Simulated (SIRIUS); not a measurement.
# CaC2 (I4/mmm) in SIRIUS: equation of state

How stiff is CaC2 in PBEsol, and what volume does it want? The cell is scaled to several volumes.

Everything below comes from runs of SIRIUS 7.12.0. Logs are shortened: lines on timing, memory, paths and dates and some standing lists are left out, and cuts for length are marked. The log counts tension as positive stress, the text compression.

### 1 Starting point

The structure is tetragonal, space group I4/mmm (No. 139). The conventional cell has a = 3.869 Å, b = 3.869 Å, c = 6.404 Å, α = 90.00°, β = 90.00°, γ = 90.00°. Ca (site symmetry 4/mmm) has 10 C at 2.58 to 2.81 Å as nearest neighbours. C (site symmetry 4mm) is surrounded by 1 C at 1.25 Å.

The cell comes from a database or a generator and needn't be the stable form of this composition.

### 2 Single point, PBEsol, 15.02 Å³/atom (volume scaled by 0.94)

Input file sirius.json:

```json
{
  "control": {
    "processing_unit": "cpu",
    "verbosity": 2,
    "num_bands_to_print": 16,
    "print_forces": true,
    "print_stress": true
  },
  "parameters": {
    "electronic_structure_method": "pseudopotential",
    "xc_functionals": ["XC_GGA_X_PBE_SOL", "XC_GGA_C_PBE_SOL"],
    "gk_cutoff": 9.1,
    "pw_cutoff": 18.2,
    "ngridk": [10, 10, 10],
    "shiftk": [0, 0, 0],
    "smearing": "fermi_dirac",
    "smearing_width": 0.0018374661,
    "num_bands": 16,
    "num_mag_dims": 0,
    "num_dft_iter": 100,
    "energy_tol": 1e-08,
    "density_tol": 1e-06
  },
  "iterative_solver": {
    "type": "davidson",
    "min_tolerance": 1e-10
  },
  "mixer": {
    "type": "anderson",
    "beta": 0.7,
    "max_history": 8
  },
  "settings": {
    "tol_ne": 1e-10,
    "pseudo_grid_cutoff": 6.5
  },
  "unit_cell": {
    "lattice_vectors": [
      [-3.580675809653, 3.580675809653, 5.927586500461],
      [3.580675809653, -3.580675809653, 5.927586500461],
      [3.580675809653, 3.580675809653, -5.927586500461]
    ],
    "atom_coordinate_units": "lattice",
    "atom_types": ["Ca", "C"],
    "atom_files": {
      "Ca": "Ca.json",
      "C": "C.json"
    },
    "atoms": {
      "Ca": [
        [0.0, 0.0, 0.0]
      ],
      "C": [
        [0.40210728, 0.40210728, 0.0],
        [0.59789272, 0.59789272, 0.0]
      ]
    }
  }
}
```

Potentials or basis: PseudoDojo 0.4.1 PBEsol standard (scalar relativistic).

Launch:

```
$ upf_to_json Ca.upf
$ upf_to_json C.upf
$ OMP_NUM_THREADS=4 sirius.scf --input=sirius.json --output=out.json --task=0
```

Log:

```text
[info] SIRIUS version : 7.12.0
[info] number of MPI ranks           : 1
[info] MPI grid                      : 1 1
[info] maximum number of OMP threads : 4
[fft] FFT context for density and potential
[fft] =====================================
[fft]   comm size                             : 1
[fft]   plane wave cutoff                     : 18.2
[fft]   grid size                             : 48 48 48   total : 110592
[fft]   grid limits                           : -23 24   -23 24   -23 24
[fft]   number of G-vectors within the cutoff : 15454
[fft]   local number of G-vectors             : 15454
[fft]   number of G-shells                    : 2226
[fft] FFT context for coarse grid
[fft] =====================================
[fft]   comm size                             : 1
[fft]   plane wave cutoff                     : 18.2
[fft]   grid size                             : 48 48 48   total : 110592
[fft]   grid limits                           : -23 24   -23 24   -23 24
[fft]   number of G-vectors within the cutoff : 15454
[fft]   local number of G-vectors             : 15454
[fft]   number of G-shells                    : 2226
[unit cell] lattice vectors
[unit cell]   a1 :      -3.5806758097      3.5806758097      5.9275865005
[unit cell]   a2 :       3.5806758097     -3.5806758097      5.9275865005
[unit cell]   a3 :       3.5806758097      3.5806758097     -5.9275865005
[unit cell] reciprocal lattice vectors
[unit cell]   b1 :       0.0000000000      0.8773742222      0.5299952440
[unit cell]   b2 :       0.8773742222      0.0000000000      0.5299952440
[unit cell]   b3 :       0.8773742222      0.8773742222      0.0000000000
[unit cell] unit cell volume :       303.99601888 [a.u.^3]
[unit cell] 1/sqrt(omega)    :         0.05735431
[unit cell] MT volume        :         0.00000000 ( 0.00%)
[unit cell] IT volume        :       303.99601888 (100.00%)
[unit cell] number of atom types : 2
[unit cell] type id : 0 symbol : Ca mt_radius :  17.450000 num_atoms : 1
[unit cell] type id : 1 symbol :  C mt_radius :  12.470000 num_atoms : 2
[unit cell] total number of atoms : 3
[unit cell] number of symmetry classes : 2
[unit cell] number of PAW atoms : 0
[unit cell] atom id  type id  class id             position                      vector_field
[unit cell] ------------------------------------------------------------------------------------------
[unit cell]      0        0        0      0.00000   0.00000   0.00000      0.00000   0.00000   0.00000
[unit cell]      1        1        1      0.40211   0.40211   0.00000      0.00000   0.00000   0.00000
[... 376 lines left out ...]
[find] Free energy (E-TS)             :     -50.64286663 (Ha),    -101.28573325 (Ry)
[find] band gap (eV)                  :       1.06846716
[find] Efermi                         :       0.22337962
[find] iteration : 17, RMS (target) : 8.3111e-07 (1.0000e-06) , energy difference (target) : -4.8506e-10 (1.0000e-08)
[find] bands are converged : true
[find] iterative solver converged : false
[find] converged after 18 SCF iterations!
[find] Charges and magnetic moments
[find] --------------------------------------------------------------------------------
[find] total charge          : 18.000000
[find] Energy
[find] --------------------------------------------------------------------------------
[find] valence_eval_sum               :      -5.14179989
[find] <rho|V^{XC}>                   :     -11.53195960
[find] <rho|E^{XC}>                   :     -11.46705404
[find] <mag|B^{XC}>                   :       0.00000000
[find] <rho|V^{H}>                    :      20.36621485
[find] one-electron contribution      :     -13.97605514 (Ha),     -27.95211028 (Ry)
[find] hartree contribution           :      10.18310742
[find] xc contribution                :     -11.46705404
[find] ewald contribution             :     -35.38286141
[find] PAW contribution               :       0.00000000
[find] smearing (-TS)                 :      -0.00000001
[find] SCF correction                 :      -0.00000345
[find] Total energy                   :     -50.64286662 (Ha),    -101.28573323 (Ry)
[find] Free energy (E-TS)             :     -50.64286663 (Ha),    -101.28573325 (Ry)
[find] band gap (eV)                  :       1.06846716
[find] Efermi                         :       0.22337962
[ground_state] === stress tensor components [kbar] ===
[ground_state] === stress_kin ===
[ground_state] -13672.330207    0.000000    0.000000
[ground_state]     0.000000-13672.330207    0.000000
[ground_state]     0.000000    0.000000-13956.106302
[ground_state] === stress_har ===
[ground_state] -3068.601122    0.000000   -0.000000
[ground_state]     0.000000-3068.601122   -0.000000
[ground_state]    -0.000000   -0.000000-3718.101974
[ground_state] === stress_ewald ===
[ground_state] 12803.676648    0.000000   -0.000000
[ground_state]     0.00000012803.676648   -0.000000
[ground_state]    -0.000000   -0.000000 8636.502606
[ground_state] === stress_vloc ===
[ground_state]  4504.377708    0.000000   -0.000000
[ground_state]     0.000000 4504.377708    0.000000
[ground_state]    -0.000000    0.000000 9104.648167
[ground_state] === stress_xc ===
[ground_state]   120.030710    0.000000    0.000000
[ground_state]     0.000000  120.030710   -0.000000
[ground_state]     0.000000   -0.000000  108.661391
[ground_state] === stress_core ===
[ground_state]  2973.605993    0.000000    0.000000
[ground_state]     0.000000 2973.605993   -0.000000
[ground_state]     0.000000   -0.000000 3010.769368
[ground_state] === stress_nonloc ===
[ground_state] -3671.932111    0.000000    0.000000
[ground_state]     0.000000-3671.932111    0.000000
[ground_state]     0.000000    0.000000-3321.529498
[ground_state] === stress_us_nl ===
[ground_state] -3671.932111    0.000000    0.000000
[ground_state]     0.000000-3671.932111    0.000000
[ground_state]     0.000000    0.000000-3321.529498
[ground_state] === stress_total ===
[ground_state]   -11.172381    0.000000    0.000000
[ground_state]     0.000000  -11.172381    0.000000
[ground_state]     0.000000    0.000000 -135.156242
[ground_state] ==== total Forces in Ha/bohr =====
[ground_state] atom:    0, force:       0.0000000      0.0000000      0.0000000
[ground_state] atom:    1, force:      -0.0000000      0.0000000     -0.0524602
[ground_state] atom:    2, force:       0.0000000     -0.0000000      0.0524602
[ground_state] ==== ultrasoft contribution from Qij =====
[ground_state] atom:    0, force:       0.0000000      0.0000000      0.0000000
[ground_state] atom:    1, force:       0.0000000      0.0000000      0.0000000
[ground_state] atom:    2, force:       0.0000000      0.0000000      0.0000000
[ground_state] ==== non-local contribution from Beta-projector =====
[ground_state] atom:    0, force:       0.0000000      0.0000000      0.0000000
[ground_state] atom:    1, force:       0.0000000      0.0000000      0.1896480
[ground_state] atom:    2, force:       0.0000000     -0.0000000     -0.1896480
[ground_state] ==== contribution from local potential =====
[ground_state] atom:    0, force:       0.0000000      0.0000000      0.0000000
[ground_state] atom:    1, force:      -0.0000000      0.0000000      1.9938558
[ground_state] atom:    2, force:       0.0000000     -0.0000000     -1.9938558
[ground_state] ==== contribution from core density =====
[ground_state] atom:    0, force:       0.0000000      0.0000000      0.0000000
[ground_state] atom:    1, force:       0.0000000      0.0000000      0.0134517
[ground_state] atom:    2, force:       0.0000000     -0.0000000     -0.0134517
[ground_state] ==== Ewald forces from ions =====
[ground_state] atom:    0, force:       0.0000000      0.0000000      0.0000000
[ground_state] atom:    1, force:       0.0000000      0.0000000     -2.2494158
[ground_state] atom:    2, force:      -0.0000000      0.0000000      2.2494158
[~DFT_ground_state] local op. applied: 65807
[~DFT_ground_state] evp. work count: 17434.4
[~DFT_ground_state] number of iterative solver steps: 4453
```

Run time: 43 s. Hardware: 4 threads of Intel Xeon 6975P-C (Granite Rapids), shared host; peak memory 0.86 GiB.

What came out:

- Free energy: -1378.0626 eV
- Pressure: 5.3 GPa
- Largest force: 2.698 eV/Å
- Band gap on the k mesh: 1.07 eV

Caveat: forces of over 1 eV/Å show positions far from the minimum, so gaps and moduli don't describe the material at rest.

### 3 Single point, PBEsol, 15.34 Å³/atom (volume scaled by 0.96)

sirius.json, as its differences from that of step 2:

```diff
@@ -38,5 +38,5 @@
     "lattice_vectors": [
-      [-3.580675809653, 3.580675809653, 5.927586500461],
-      [3.580675809653, -3.580675809653, 5.927586500461],
-      [3.580675809653, 3.580675809653, -5.927586500461]
+      [-3.605892667305, 3.605892667305, 5.969331442693],
+      [3.605892667305, -3.605892667305, 5.969331442693],
+      [3.605892667305, 3.605892667305, -5.969331442693]
     ],
```

Potentials or basis: PseudoDojo 0.4.1 PBEsol standard (scalar relativistic).

Launch:

```
$ upf_to_json Ca.upf
$ upf_to_json C.upf
$ OMP_NUM_THREADS=4 sirius.scf --input=sirius.json --output=out.json --task=0
```

Log:

```text
[info] SIRIUS version : 7.12.0
[info] number of MPI ranks           : 1
[info] MPI grid                      : 1 1
[info] maximum number of OMP threads : 4
[fft] FFT context for density and potential
[fft] =====================================
[fft]   comm size                             : 1
[fft]   plane wave cutoff                     : 18.2
[fft]   grid size                             : 48 48 48   total : 110592
[fft]   grid limits                           : -23 24   -23 24   -23 24
[fft]   number of G-vectors within the cutoff : 15814
[fft]   local number of G-vectors             : 15814
[fft]   number of G-shells                    : 2274
[fft] FFT context for coarse grid
[fft] =====================================
[... 482 lines left out ...]
[ground_state] === stress_total ===
[ground_state]    -0.351090    0.000000   -0.000000
[ground_state]     0.000000   -0.351090    0.000000
[ground_state]    -0.000000    0.000000  -85.971303
[ground_state] ==== total Forces in Ha/bohr =====
[ground_state] atom:    0, force:       0.0000000      0.0000000      0.0000000
[ground_state] atom:    1, force:       0.0000000     -0.0000000     -0.0390863
[ground_state] atom:    2, force:      -0.0000000      0.0000000      0.0390863
[ground_state] ==== ultrasoft contribution from Qij =====
[ground_state] atom:    0, force:       0.0000000      0.0000000      0.0000000
[ground_state] atom:    1, force:       0.0000000      0.0000000      0.0000000
[ground_state] atom:    2, force:       0.0000000      0.0000000      0.0000000
[ground_state] ==== non-local contribution from Beta-projector =====
[ground_state] atom:    0, force:       0.0000000      0.0000000      0.0000000
[ground_state] atom:    1, force:       0.0000000     -0.0000000      0.1955301
[ground_state] atom:    2, force:      -0.0000000      0.0000000     -0.1955301
[ground_state] ==== contribution from local potential =====
[ground_state] atom:    0, force:       0.0000000      0.0000000      0.0000000
[ground_state] atom:    1, force:      -0.0000000     -0.0000000      1.9707662
[ground_state] atom:    2, force:       0.0000000      0.0000000     -1.9707662
[ground_state] ==== contribution from core density =====
[ground_state] atom:    0, force:       0.0000000      0.0000000      0.0000000
[ground_state] atom:    1, force:      -0.0000000     -0.0000000      0.0126820
[ground_state] atom:    2, force:       0.0000000      0.0000000     -0.0126820
[ground_state] ==== Ewald forces from ions =====
[ground_state] atom:    0, force:       0.0000000      0.0000000      0.0000000
[ground_state] atom:    1, force:      -0.0000000      0.0000000     -2.2180645
[ground_state] atom:    2, force:       0.0000000      0.0000000      2.2180645
[~DFT_ground_state] local op. applied: 70955
[~DFT_ground_state] evp. work count: 18345.6
[~DFT_ground_state] number of iterative solver steps: 4916
```

It took 45 s on 4 threads of Intel Xeon 6975P-C (Granite Rapids), shared host; peak memory 0.87 GiB.

What came out:

```yaml
Free_energy: -1378.0871 eV
Pressure: 2.9 GPa
Largest_force: 2.010 eV/Å
Band_gap_on_the_k_mesh: 1.12 eV
```

Caveat: forces of over 1 eV/Å show positions far from the minimum, so gaps and moduli don't describe the material at rest.

### 4 Single point, PBEsol, 15.65 Å³/atom (volume scaled by 0.98)

sirius.json, as its differences from that of step 3:

```diff
@@ -38,5 +38,5 @@
     "lattice_vectors": [
-      [-3.605892667305, 3.605892667305, 5.969331442693],
-      [3.605892667305, -3.605892667305, 5.969331442693],
-      [3.605892667305, 3.605892667305, -5.969331442693]
+      [-3.630761678345, 3.630761678345, 6.010500546825],
+      [3.630761678345, -3.630761678345, 6.010500546825],
+      [3.630761678345, 3.630761678345, -6.010500546825]
     ],
```

Launch:

```
$ upf_to_json Ca.upf
$ upf_to_json C.upf
$ OMP_NUM_THREADS=4 sirius.scf --input=sirius.json --output=out.json --task=0
```

It took 43 s on 4 threads of Intel Xeon 6975P-C (Granite Rapids), shared host; peak memory 0.88 GiB.

It converged, with:

| Property | Result |
| --- | --- |
| Free energy | -1378.0982 eV |
| Pressure | 0.7 GPa |
| Largest force | 1.364 eV/Å |
| Band gap on the k mesh | 1.16 eV |

Caveat: forces of over 1 eV/Å show positions far from the minimum, so gaps and moduli don't describe the material at rest.

### 5 Single point, PBEsol, 15.97 Å³/atom

sirius.json, as its differences from that of step 4:

```diff
@@ -38,5 +38,5 @@
     "lattice_vectors": [
-      [-3.630761678345, 3.630761678345, 6.010500546825],
-      [3.630761678345, -3.630761678345, 6.010500546825],
-      [3.630761678345, 3.630761678345, -6.010500546825]
+      [-3.655294596113, 3.655294596113, 6.05111326891],
+      [3.655294596113, -3.655294596113, 6.05111326891],
+      [3.655294596113, 3.655294596113, -6.05111326891]
     ],
```

Launch:

```
$ upf_to_json Ca.upf
$ upf_to_json C.upf
$ OMP_NUM_THREADS=4 sirius.scf --input=sirius.json --output=out.json --task=0
```

It took 62 s on 4 threads of Intel Xeon 6975P-C (Granite Rapids), shared host; peak memory 0.9 GiB.

It converged, with:

```
Free energy            : -1378.0970 eV
Pressure               : -1.2 GPa
Largest force          : 0.757 eV/Å
Band gap on the k mesh : 1.21 eV
```

### 6 Single point, PBEsol, 16.29 Å³/atom (volume scaled by 1.02)

sirius.json, as its differences from that of step 5:

```diff
@@ -38,5 +38,5 @@
     "lattice_vectors": [
-      [-3.655294596113, 3.655294596113, 6.05111326891],
-      [3.655294596113, -3.655294596113, 6.05111326891],
-      [3.655294596113, 3.655294596113, -6.05111326891]
+      [-3.67950255053, 3.67950255053, 6.091188034533],
+      [3.67950255053, -3.67950255053, 6.091188034533],
+      [3.67950255053, 3.67950255053, -6.091188034533]
     ],
```

Potentials or basis: PseudoDojo 0.4.1 PBEsol standard (scalar relativistic).

Launch:

```
$ upf_to_json Ca.upf
$ upf_to_json C.upf
$ OMP_NUM_THREADS=4 sirius.scf --input=sirius.json --output=out.json --task=0
```

It took 49 s on 4 threads of Intel Xeon 6975P-C (Granite Rapids), shared host; peak memory 0.91 GiB.

It converged, with:

| Quantity | Value |
| --- | --- |
| Free energy | -1378.0848 eV |
| Pressure | -3.0 GPa |
| Largest force | 0.185 eV/Å |
| Band gap on the k mesh | 1.24 eV |

### 7 Single point, PBEsol, 16.61 Å³/atom (volume scaled by 1.04)

sirius.json, as its differences from that of step 6:

```diff
@@ -38,5 +38,5 @@
     "lattice_vectors": [
-      [-3.67950255053, 3.67950255053, 6.091188034533],
-      [3.67950255053, -3.67950255053, 6.091188034533],
-      [3.67950255053, 3.67950255053, -6.091188034533]
+      [-3.703396093826, 3.703396093826, 6.130742311945],
+      [3.703396093826, -3.703396093826, 6.130742311945],
+      [3.703396093826, 3.703396093826, -6.130742311945]
     ],
```

Launch:

```
$ upf_to_json Ca.upf
$ upf_to_json C.upf
$ OMP_NUM_THREADS=4 sirius.scf --input=sirius.json --output=out.json --task=0
```

It took 51 s on 4 threads of Intel Xeon 6975P-C (Granite Rapids), shared host; peak memory 0.93 GiB.

It converged, with:

| Quantity | Value |
| --- | --- |
| Free energy | -1378.0625 eV |
| Pressure | -4.6 GPa |
| Largest force | 0.352 eV/Å |
| Band gap on the k mesh | 1.28 eV |

### 8 Single point, PBEsol, 16.93 Å³/atom (volume scaled by 1.06)

sirius.json, as its differences from that of step 7:

```diff
@@ -38,5 +38,5 @@
     "lattice_vectors": [
-      [-3.703396093826, 3.703396093826, 6.130742311945],
-      [3.703396093826, -3.703396093826, 6.130742311945],
-      [3.703396093826, 3.703396093826, -6.130742311945]
+      [-3.726985239849, 3.726985239849, 6.169792678957],
+      [3.726985239849, -3.726985239849, 6.169792678957],
+      [3.726985239849, 3.726985239849, -6.169792678957]
     ],
```

Launch:

```
$ upf_to_json Ca.upf
$ upf_to_json C.upf
$ OMP_NUM_THREADS=4 sirius.scf --input=sirius.json --output=out.json --task=0
```

Wall time 61 s (4 threads of Intel Xeon 6975P-C (Granite Rapids), shared host); peak memory 0.94 GiB.

It converged, with:

- Free energy: -1378.0311 eV
- Pressure: -6.0 GPa
- Largest force: 0.857 eV/Å
- Band gap on the k mesh: 1.31 eV

### 9 Equation of state, PBEsol

Potentials or basis: PseudoDojo 0.4.1 PBEsol standard (scalar relativistic).

This step only gathers the single runs of the series.

Results:

* Equilibrium volume: 15.78 Å³/atom
* Bulk modulus at fixed shape and positions: 97 GPa
* Pressure derivative of the bulk modulus: 3.8

Energy against volume, from the lowest point:
| volume (Å³/atom) | energy (meV/atom) |
| --- | --- |
| 15.016 | 11.86 |
| 15.335 | 3.69 |
| 15.655 | 0.00 |
| 15.974 | 0.38 |
| 16.294 | 4.46 |
| 16.613 | 11.88 |
| 16.933 | 22.35 |

Caveat: the cell was scaled at fixed shape and fractional positions, which overstates the stiffness of a crystal with free parameters, most of all of layers and chains.
